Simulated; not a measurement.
Crystal: ZrB2.

```xyz
3
Lattice="3.1700 0.0000 0.0000 -1.5850 2.7453 0.0000 0.0000 0.0000 3.5330" Properties=species:S:1:pos:R:3 pbc="T T T"
Zr    0.0000    0.0000    0.0000
B     1.5850    0.9151    1.7665
B     0.0000    1.8302    1.7665
```

Base run:

```yaml
Program: an electronic-structure code
Functional: r2SCAN
Potentials_or_basis: all-electron LAPW, scalar-relativistic
Cutoff: 255 eV
Density_cutoff: 1020 eV
Basis_error_allowed: 0.002 eV/atom
k_mesh: 10 × 10 × 8
Occupations: fermi-dirac, width 0.05 eV
Spin: no spin polarisation
```

Its results: pressure 0.8 GPa.

Question: The run is repeated on the same cell with these changes: functional from r2SCAN to LDA. What comes out?

Answer: Pressure -8.8 GPa.

Not every run made on this cell is shown here.

Wall-clock times with 3 atoms in the input: LDA band structure, 5.9 s; r2SCAN band structure, 7.2 s. They ran on 2 threads of Arm Neoverse V2. This isn't a like-for-like benchmark. The hosts were shared, and the program was a development build.
